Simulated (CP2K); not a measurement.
TiRu:

```
CELL_PARAMETERS angstrom
3.06700 0.00000 0.00000
0.00000 3.06700 0.00000
0.00000 0.00000 3.06700
ATOMIC_POSITIONS crystal
Ru 0.00000 0.00000 0.00000
Ti 0.50000 0.50000 0.50000
```

Program: CP2K 2026.2. Alike in all runs: potentials or basis POTENTIAL_UZH Ru GTH-PBE-q16, Ti GTH-PBE-q12; TZVP-MOLOPT-PBE-GTH basis; no spin polarisation; cell as given; k mesh 9 × 9 × 9; smearing fermi-dirac 0.05 eV.

Question: Order these runs on this cell by their pressure, lowest first.
A. level HLE16
B. level PBEsol; points a segment of the path (NPOINTS) 8; bands added on the path 2
C. level MS2; points a segment of the path (NPOINTS) 8; bands added on the path 2
D. level PBE
E. level LDA; points a segment of the path (NPOINTS) 8; bands added on the path 2

Answer: A (-36.4 GPa), E (-7.9 GPa), B (-3.0 GPa), C (0.5 GPa), D (4.3 GPa).

Caveats: the basis of atomic orbitals isn't converged, which shifts pressures, moduli and gaps; the potentials were made for another functional, which shifts forces and pressure (some runs); the potentials were made for a functional far from this one (some runs); the cell as given lies far from equilibrium (some runs).

Wall times with 2 atoms in the input: LDA band structure, 64 s; PBE single point, 66 s; PBEsol band structure, 68 s; HLE16 single point, 70 s; MS2 band structure, 2.8 min. They ran on one thread of AMD EPYC 9R45 (Zen 5). The times give a sense of scale, and aren't a controlled comparison. The hosts were shared, so the times are rough.
